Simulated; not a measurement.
## What DFT gives for MgTl

```
Mg Tl
1.0
     3.62731    0.00000    0.00000
     0.00000    3.62731    0.00000
     0.00000    0.00000    3.62731
Mg Tl
1 1
Direct
  0.00000 0.00000 0.00000
  0.50000 0.50000 0.50000
```

Single point with PBE, no spin polarisation. Cutoff 420 eV, PAW datasets, 9×9×9 Γ-centred k mesh, cold filling (width 0.1303 eV).

(1) What is the formation energy?

(2) Which element gives electrons and which takes them?

(3) Metal or insulator?

(4) What does the stress say?

(5) Describe some of the short contacts.

Origin: a database entry at a rescaled volume.

Answers

(1) -0.03 eV an atom against the elements' usual phases (free molecules for gases, crystals otherwise, with no correction for O₂ or N₂), too near zero to call. Relaxing would lower it.

(2) Bader charges in e: Mg +1.30, Tl -1.30. In the mean Mg gives up most and Tl takes most.

(3) It is a metal, with about 0.74 states/eV a cell as the mean within 0.25 eV of the Fermi level, mostly Tl p (69 %) and Tl s (12 %).

(4) The pressure is 1.8 GPa (compression positive), so with the atoms held at these fractions the cell would first expand.

(5) Mg–Tl at 3.14 Å: least valence density 0.10 e/Å³ and ELF 0.18 there. Mg–Mg at 3.63 Å: least valence density 0.07 e/Å³ and ELF 0.32 there. Tl–Tl at 3.63 Å: least valence density 0.11 e/Å³ and ELF 0.19 there. Both are smooth PAW fields, read partly inside the augmentation spheres.

Cost: the run behind this (2 atoms in its input) took 11 s of wall time on one thread (processor not recorded). The program was a development build.
